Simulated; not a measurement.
Input and command of a calculation (plane waves; scalar-relativistic PAW potentials unless the input names others):

```yaml
crystal:
  lattice:
    - [0.0, 1.9850550544, 1.9850550544]
    - [1.9850550544, 0.0, 1.9850550544]
    - [1.9850550544, 1.9850550544, 0.0]
  atoms:
    - { symbol: PTx, position: [0.0, 0.0, 0.0] }
basis:
  ecutwfc: 420
kpoints:
  mp_grid: { grid: [26, 26, 26] }
hamiltonian:
  xc: pbe
scf:
  occupations: { method: gaussian, width: 0.15 }
  max_iter: 80
output:
  forces: true
  eigenvalues: true
  stress: true
```

```bash
dft run input.yaml --threads 2 --pin off --max-ram 5120MiB --backend cpu --events-out ev --progress --plain --runs-dir out
```

Question: Will this input run?

Answer: The program refuses it, because of an unknown element (crystal.atoms[0].symbol: "Pt" → "PTx"). With the sound run's settings it is accepted.

Abridged log:
```
Error: YAML parse error: error: line 7 column 17: `PTx` is not an element symbol (H … Og, case-exact)
 --> <input>:7:17
  |
5 |     - [1.9850550544, 1.9850550544, 0.0]
6 |   atoms:
7 |     - { symbol: PTx, position: [0.0, 0.0, 0.0] }
  |                 ^ `PTx` is not an element symbol (H … Og, case-exact)
8 | basis:
9 |   ecutwfc: 420
  |
```